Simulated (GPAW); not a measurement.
Runs of GPAW 26.7.0 on SnSe2. The structure is trigonal, space group P-3m1 (No. 164). The conventional cell has a = 3.811 Å, b = 3.811 Å, c = 6.136 Å, α = 90.00°, β = 90.00°, γ = 120.00°. Sn (site symmetry -3m) is surrounded by 6 Se at 2.68 Å. Around Se (site symmetry 3m) lie 3 Sn at 2.68 Å. 

| task | level | potentials or basis | spin | cell | k mesh | cutoff (eV) | smearing | maxiter | older calculator (legacy_gpaw) | response ecut | frequency | extrapolate | other keys | mesh quality | gap on the mesh (eV) | pressure (GPa) | largest force (eV/Å) |
| --- | --- | --- | --- | --- | --- | --- | --- | --- | --- | --- | --- | --- | --- | --- | --- | --- | --- |
| single point | PBE | GPAW PAW data sets (gpaw-data 1.2.1), pw | off | as given | 6 × 6 × 3 | 700 | fermi-dirac 0.05 eV | 80 | - | - | - | - | several, not listed | not flagged | 0.78 | 5.4 | 0.73 |
| band structure | WC | PAW data sets generated in the run's folder for this functional, pw | SOC, no magnetisation | as given | 6 × 6 × 3 | 600 | fermi-dirac 0.05 eV | 150 | - | - | - | - | - | not flagged | 0.64 | 2.6 | (b) |
| relaxation of cell and atoms | PBE+D3 | GPAW PAW data sets (gpaw-data 1.2.1), pw | off | relaxed | 6 × 6 × 3 | 600 | fermi-dirac 0.05 eV | 150 | - | - | - | - | - | not flagged | 0.69 | 0.0 | - |
| band structure | vdW-DF | GPAW PAW data sets (gpaw-data 1.2.1), pw | SOC, no magnetisation | as given | 6 × 6 × 3 | 600 | fermi-dirac 0.05 eV | 150 | - | - | - | - | - | not flagged | 0.78 | - | (c) |
| band structure | revTPSS | GPAW PAW data sets (gpaw-data 1.2.1), pw | SOC, no magnetisation | as given | 6 × 6 × 3 | 600 | fermi-dirac 0.05 eV | 150 | - | - | - | - | - | not flagged | 0.78 | (a) | 0.55 |

Estimate the missing entries.

(a) 2.9; (b) 0.58; (c) 1.16.

Caveats: this functional lacks dispersion, which binds the layers, so the pressure and a relaxed spacing across them are unreliable (some runs); spin-orbit coupling was added after a scalar SCF, so levels and gaps hold it while energy, forces, pressure and moments don't (some runs); this program's spin-orbit splittings come out too wide for heavy elements (some runs); spin-orbit coupling is left out, which moves the levels of the heavy elements (some runs); an odd mesh through Γ misses points on the zone boundary, where band edges often lie (some runs); the PAW data sets were made with another functional, which shifts forces and pressure a little (some runs); the real-space grid changes only in steps as the cell moves (some runs).

A k mesh can miss the band edges, and rows without SOC leave out spin-orbit coupling on Se, Sn.

Wall time of the runs with 3 atoms in the input: PBE single point, 24 s; vdW-DF band structure, 1.8 min; WC band structure, 2.3 min; PBE+D3 cell relaxation, 3.8 min; revTPSS band structure, 7.2 min. They ran on one thread of Arm Neoverse V1. The times give a sense of scale, and aren't a controlled comparison. The hosts were shared with other jobs, which can slow a run.
